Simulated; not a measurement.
BaCu2S2 (I4/mmm) from a database structure, relaxed with r2SCAN. Space group I4/mmm (No. 139), tetragonal; conventional cell a = 3.888 Å, c = 12.641 Å, 19.11 Å³ an atom. Ba has 8 S at 3.27 Å; Cu has 4 S at 2.39 Å; S has 4 Cu at 2.39 Å and 4 Ba at 3.27 Å.

```cif
data_structure
_symmetry_space_group_name_H-M 'I4/mmm'
_symmetry_Int_Tables_number 139
_cell_length_a 3.8882
_cell_length_b 3.8882
_cell_length_c 12.6410
_cell_angle_alpha 90.000
_cell_angle_beta 90.000
_cell_angle_gamma 90.000
_cell_volume 191.11
loop_
_atom_site_label
_atom_site_type_symbol
_atom_site_symmetry_multiplicity
_atom_site_Wyckoff_symbol
_atom_site_fract_x
_atom_site_fract_y
_atom_site_fract_z
_atom_site_occupancy
Ba1 Ba 2 a 0.00000 0.00000 0.00000 1
Cu1 Cu 4 d 0.00000 0.50000 0.25000 1
S1 S 4 e 0.50000 0.50000 0.14016 1
```

3 runs of the program on this cell differ in the functional (and in the settings that go with it). Levels are in eV from each run's valence top; v1 is the last filled band, c1 the first empty one.

Run A, mean stress +1.1 GPa (compression positive):

| point | v4 | v3 | v2 | v1 | c1 | c2 |
| --- | --- | --- | --- | --- | --- | --- |
| Γ | -1.46 | -0.04 | 0.00 | 0.00 | 1.14 | 2.18 |
| X | -2.12 | -1.94 | -1.32 | -1.23 | 2.92 | 4.16 |
| P | -2.08 | -2.08 | -1.27 | -1.27 | 3.60 | 3.82 |
| N | -0.89 | -0.85 | -0.81 | -0.45 | 2.10 | 3.18 |
| M | -1.59 | -1.46 | -0.10 | -0.10 | 1.33 | 2.71 |
| S | -1.09 | -0.89 | -0.51 | -0.36 | 1.89 | 2.86 |

Run B, mean stress +1.2 GPa (compression positive):

| point | v4 | v3 | v2 | v1 | c1 | c2 |
| --- | --- | --- | --- | --- | --- | --- |
| Γ | -1.85 | -0.03 | -0.03 | 0.00 | 1.44 | 2.64 |
| X | -2.54 | -2.23 | -1.64 | -1.54 | 3.23 | 4.62 |
| P | -2.40 | -2.40 | -1.58 | -1.58 | 3.92 | 4.21 |
| N | -1.04 | -0.95 | -0.89 | -0.53 | 2.42 | 3.58 |
| M | -1.85 | -1.83 | -0.14 | -0.14 | 1.60 | 2.99 |
| S | -1.24 | -1.01 | -0.61 | -0.43 | 2.21 | 3.29 |

Run C, mean stress +1.1 GPa (compression positive):

| point | v4 | v3 | v2 | v1 | c1 | c2 |
| --- | --- | --- | --- | --- | --- | --- |
| Γ | -1.90 | -0.02 | -0.02 | 0.00 | 2.11 | 3.32 |
| X | -2.58 | -2.27 | -1.68 | -1.58 | 3.94 | 5.33 |
| P | -2.45 | -2.45 | -1.62 | -1.62 | 4.63 | 4.92 |
| N | -1.06 | -0.98 | -0.91 | -0.54 | 3.11 | 4.28 |
| M | -1.88 | -1.88 | -0.15 | -0.15 | 2.30 | 3.69 |
| S | -1.26 | -1.04 | -0.62 | -0.43 | 2.90 | 3.99 |

Question: Match the runs to HSE06, DDH-PBE0, PBE0.

Answer: A is DDH-PBE0, B is HSE06, C is PBE0. In order of the gap: DDH-PBE0 1.14, HSE06 1.44, PBE0 2.11 eV.

(Simulation; spin polarisation is off.)

Spin-orbit coupling is left out.

The program warns that its thresholds are loose for a hybrid's stress.

Cost: 7 timed runs behind this (inputs of 5 atoms) took 9.6 s to 5.8 min of wall time each (median 3.7 min), on 4 threads of Arm Neoverse V1. Of these: PBE band structure, 9.6 s; PBE relaxation, 20 s; r2SCAN relaxation, 41 s; PBE0 single point, 4.8 min; HSE06 single point, 4.9 min. Launch command: `dft run input.yaml --threads 4 --pin off --max-ram 5529MiB --backend cpu --events-out ev --progress --plain --runs-dir out`. Each time covers all that its run computed. The hosts were shared, so the times are rough. The program was a development build.
